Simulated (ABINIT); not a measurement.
# SnSeS (P3m1) in ABINIT: band structure with TB-mBJ

Aim: the band structure of SnSeS with TB-mBJ.

Everything below comes from runs of ABINIT 10.8.3 (patched build). Logs are shortened: lines on timing, memory, paths and dates and some standing lists are left out, and cuts for length are marked. The log counts tension as positive stress, the text compression.

**1. The crystal as given**

It takes space group P3m1 (No. 156, trigonal). Conventional cell: a = 3.760 Å, b = 3.760 Å, c = 6.364 Å, α = 90.00°, β = 90.00°, γ = 120.00°. Around Sn (site symmetry 3m) lie 3 S at 2.61 Å and 3 Se at 2.69 Å. Se (site symmetry 3m) is surrounded by 3 Sn at 2.69 Å. S (site symmetry 3m) is surrounded by 3 Sn at 2.61 Å.

The cell comes from a database or a generator and needn't be the stable form of this composition.

**2. Band structure, TB-mBJ**

The input, run.abi:

```
# Datasets: ground state, then fixed potential
ndtset 2

# Pseudopotentials
pp_dirpath "./"
pseudos "Sn.LDA_PW-JTH.xml, Se.LDA_PW-JTH.xml, S.LDA_PW-JTH.xml"

# Structure
acell 7.105753295 7.1057532949 12.0262643192
rprim
     1.0000000000     0.0000000000     0.0000000000
    -0.5000000000     0.8660254038     0.0000000000
     0.0000000000     0.0000000000     1.0000000000
ntypat 3
znucl 50 34 16
natom 3
typat 1 2 3
xred
     0.3333333333     0.6666666667     0.0076460600
     0.0000000000     0.0000000000     0.7577104000
     0.6666666667     0.3333333333     0.2346445400

# Plane-wave basis
ecut 26.0
pawecutdg 48.0

# Exchange and correlation
ixc -208012
usekden 1
pawxcdev 0

# Bands and occupations
occopt 3
tsmear 0.00183747

# SCF cycle
nstep 100
diemix 0.3
optforces 0
optstress 0

# Output
iomode 3
prtwf 0
prteig 0
prtebands 0
prtden1 1
prtkden1 1

# Dataset 1
kptopt1 1
ngkpt1 7 7 3
nshiftk1 1
shiftk1 0.0 0.0 0.0
nband1 17
tolvrs1 1.0e-7

# Dataset 2: bands along G-M-K-G-A-L-H-A
iscf2 -2
getden2 1
getkden2 1
nband2 23
nbdbuf2 4
tolwfr2 1.0e-11
kptopt2 -7
ndivsm2 6
prteig2 1
kptbounds2
     0.0000000000     0.0000000000     0.0000000000
     0.5000000000     0.0000000000     0.0000000000
     0.3333333333     0.3333333333     0.0000000000
     0.0000000000     0.0000000000     0.0000000000
     0.0000000000     0.0000000000     0.5000000000
     0.5000000000     0.0000000000     0.5000000000
     0.3333333333     0.3333333333     0.5000000000
     0.0000000000     0.0000000000     0.5000000000
```

Potentials or basis: JTH PAW LDA v2.0.

On the command line:

```bash
abinit run.abi > log 2>&1
```

run.abo:

```text
.Version 10.8.3 of ABINIT
 DATASET    1 : space group P3 m 1 (#156); Bravais hP (primitive hexag.)
================================================================================
 Values of the parameters that define the memory need for DATASET  1.
     intxc =       0    ionmov =       0      iscf =       7    lmnmax =      18
     lnmax =       6     mgfft =      60  mpssoang =       3    mqgrid =    3751
     natom =       3  nloc_mem =       2    nspden =       1   nspinor =       1
    nsppol =       1      nsym =       6    n1xccc =       1    ntypat =       3
    occopt =       3   xclevel =       2
       mpw =        3346          nfft =       77760          nkpt =          20
 PAW method is used; the additional fine FFT grid is defined by:
   mgfftf=        80    nfftf =    184320
================================================================================
================================================================================

 DATASET    2 : space group P3 m 1 (#156); Bravais hP (primitive hexag.)
================================================================================
 Values of the parameters that define the memory need for DATASET  2.
     intxc =       0    ionmov =       0      iscf =      -2    lmnmax =      18
     lnmax =       6     mgfft =      60  mpssoang =       3    mqgrid =    3751
     natom =       3  nloc_mem =       2    nspden =       1   nspinor =       1
    nsppol =       1      nsym =       6    n1xccc =       1    ntypat =       3
    occopt =       3   xclevel =       2
       mpw =        3370          nfft =       77760          nkpt =          73
 PAW method is used; the additional fine FFT grid is defined by:
   mgfftf=        80    nfftf =    184320
================================================================================
================================================================================

--------------------------------------------------------------------------------
------------- Echo of variables that govern the present computation ------------
--------------------------------------------------------------------------------
 -outvars: echo values of preprocessed input variables --------
            acell      7.1057532950E+00  7.1057532949E+00  1.2026264319E+01 Bohr
              amu      1.18710000E+02  7.89600000E+01  3.20660000E+01
           diemix      3.00000000E-01
             ecut      2.60000000E+01 Hartree
           getden1          0
           getden2          1
          getkden1          0
          getkden2          1
             iscf1          7
             iscf2         -2
                       outvar_i_n : Printing only first  50 k-points.
              ixc     -208012
           jdtset        1    2
                       outvar_i_n : Printing only first  50 k-points.
           kptopt1          1
[... 937 lines left out ...]
       0.333333333300      0.666666666700      0.007646060000
      -0.000000000033      0.000000000033      0.757710400000
       0.666666666633      0.333333333367      0.234644540000

 cartesian coordinates (angstrom) at end:
    1     -0.00000000017037     2.17095404547771     0.04865971703508
    2     -0.00000000018801     0.00000000010855     4.82208793267826
    3      1.88010135355178     1.08547702279313     1.49328372001076
 length scales=  7.105753295000  7.105753294900 12.026264319200 bohr
              =  3.760202707462  3.760202707409  6.364025005699 angstroms
 Eigenvalues (hartree) for nkpt=  73  k points:
 kpt#   1, nband= 23, wtk=  1.00000, kpt=  0.0000  0.0000  0.0000 (reduced coord)
  -0.69400   -0.69400   -0.69147   -0.69114   -0.69114   -0.40256   -0.34359   -0.09647
   0.06029    0.06029    0.08430    0.09613    0.09613    0.17481    0.24795    0.29840
   0.29840    0.41505    0.43956    0.43956    0.49473    0.51304    0.51333
 kpt#   2, nband= 23, wtk=  1.00000, kpt=  0.0417  0.0000  0.0000 (reduced coord)
  -0.69403   -0.69398   -0.69145   -0.69115   -0.69113   -0.40193   -0.34315   -0.09643
   0.05555    0.05885    0.08377    0.09263    0.09623    0.17879    0.25196    0.29681
   0.29984    0.41675    0.43462    0.44066    0.49511    0.50353    0.51097
 kpt#   3, nband= 23, wtk=  1.00000, kpt=  0.0833  0.0000  0.0000 (reduced coord)
  -0.69412   -0.69392   -0.69139   -0.69117   -0.69110   -0.40005   -0.34185   -0.09642
   0.04322    0.05489    0.07886    0.08724    0.09635    0.18793    0.26169    0.29414
   0.30391    0.41866    0.42547    0.44373    0.48664    0.49672    0.50747
 kpt#   4, nband= 23, wtk=  1.00000, kpt=  0.1250  0.0000  0.0000 (reduced coord)
  -0.69430   -0.69383   -0.69135   -0.69118   -0.69105   -0.39695   -0.33980   -0.09673
   0.02690    0.04918    0.06650    0.08595    0.09613    0.19700    0.27020    0.29725
   0.30993    0.40657    0.42940    0.44822    0.47298    0.49485    0.50670
 kpt#   5, nband= 23, wtk=  1.00000, kpt=  0.1667  0.0000  0.0000 (reduced coord)
[... 261 lines left out ...]
   0.03410    0.04258    0.04854    0.07557    0.09319    0.20700    0.27293    0.30500
   0.31108    0.39584    0.42760    0.44363    0.47564    0.52370    0.53646
 kpt#  71, nband= 23, wtk=  1.00000, kpt=  0.0476  0.0476  0.5000 (reduced coord)
  -0.69412   -0.69392   -0.69140   -0.69118   -0.69110   -0.39704   -0.34784   -0.07727
   0.04017    0.04887    0.05455    0.08494    0.09587    0.20621    0.26241    0.29797
   0.30055    0.40918    0.42968    0.43627    0.47910    0.52756    0.53920
 kpt#  72, nband= 23, wtk=  1.00000, kpt=  0.0238  0.0238  0.5000 (reduced coord)
  -0.69402   -0.69397   -0.69146   -0.69115   -0.69112   -0.39887   -0.34918   -0.07578
   0.04019    0.05668    0.05863    0.09373    0.09712    0.20411    0.25303    0.29411
   0.29476    0.42245    0.43049    0.43167    0.47453    0.53645    0.55026
 kpt#  73, nband= 23, wtk=  1.00000, kpt=  0.0000  0.0000  0.5000 (reduced coord)
  -0.69399   -0.69399   -0.69148   -0.69113   -0.69113   -0.39948   -0.34964   -0.07531
   0.03997    0.05988    0.05988    0.09740    0.09740    0.20298    0.24914    0.29301
   0.29301    0.42980    0.42980    0.43030    0.46994    0.54525    0.54882

== END DATASET(S) ==============================================================
================================================================================

 -outvars: echo values of variables after computation  --------
            acell      7.1057532950E+00  7.1057532949E+00  1.2026264319E+01 Bohr
           etotal1    -7.1760226604E+01
            fcart1     9.9999999999E+99  9.9999999999E+99  9.9999999999E+99
                       9.9999999999E+99  9.9999999999E+99  9.9999999999E+99
                       9.9999999999E+99  9.9999999999E+99  9.9999999999E+99
            rprim      1.0000000000E+00  0.0000000000E+00  0.0000000000E+00
                      -5.0000000000E-01  8.6602540380E-01  0.0000000000E+00
                       0.0000000000E+00  0.0000000000E+00  1.0000000000E+00
           strten1     9.9999999999E+99  9.9999999999E+99  9.9999999999E+99
                       9.9999999999E+99  9.9999999999E+99  9.9999999999E+99
           xangst     -1.7037118016E-10  2.1709540455E+00  4.8659717035E-02
                      -1.8801015093E-10  1.0854771125E-10  4.8220879327E+00
                       1.8801013536E+00  1.0854770228E+00  1.4932837200E+00
             xred      3.3333333330E-01  6.6666666670E-01  7.6460600000E-03
                      -3.3333336091E-11  3.3333336091E-11  7.5771040000E-01
                       6.6666666663E-01  3.3333333337E-01  2.3464454000E-01
 Calculation completed.
```

Wall time 15 min (1 thread of Intel Xeon Platinum 8488C (Sapphire Rapids), shared host); peak memory 0.25 GiB.

Results:

| Item | Value |
| --- | --- |
| Band gap on the k mesh | 1.60 eV, indirect (least direct gap 2.03 eV) |
| Band gap along the path | 1.56 eV, indirect (least direct gap 2.05 eV) |
| Valence electrons inside the program's atomic spheres | Sn 11.77; Se 4.00; S 3.57 |

Levels at the corners of the path, in eV from the valence-band top:
| point | band 9 | band 10 | band 11 | band 12 | band 13 | band 14 | band 15 | band 16 | band 17 | band 18 |
| --- | --- | --- | --- | --- | --- | --- | --- | --- | --- | --- |
| Γ | -1.01 | -1.01 | -0.36 | -0.03 | -0.03 | 2.11 | 4.10 | 5.47 | 5.47 | 8.64 |
| M | -4.16 | -2.47 | -2.43 | -0.81 | -0.33 | 1.72 | 4.87 | 6.40 | 6.43 | 7.46 |
| K | -3.54 | -3.29 | -3.13 | -1.21 | -1.01 | 2.32 | 6.93 | 6.99 | 7.59 | 8.68 |
| Γ | -1.01 | -1.01 | -0.36 | -0.03 | -0.03 | 2.11 | 4.10 | 5.47 | 5.47 | 8.64 |
| A | -1.56 | -1.02 | -1.02 | 0.00 | 0.00 | 2.87 | 4.13 | 5.32 | 5.32 | 9.05 |
| L | -4.38 | -2.40 | -1.92 | -0.69 | -0.50 | 1.56 | 5.16 | 5.95 | 6.53 | 6.89 |
| H | -3.79 | -3.57 | -3.29 | -0.63 | -0.44 | 2.85 | 5.79 | 5.82 | 7.28 | 9.20 |
| A | -1.56 | -1.02 | -1.02 | 0.00 | 0.00 | 2.87 | 4.13 | 5.32 | 5.32 | 9.05 |

Caveat: the constant c of TB-mBJ comes from the pseudo density here, which moves gaps by up to 0.3 eV between sets of potentials; spin-orbit coupling is left out, which moves the levels of the heavy elements.
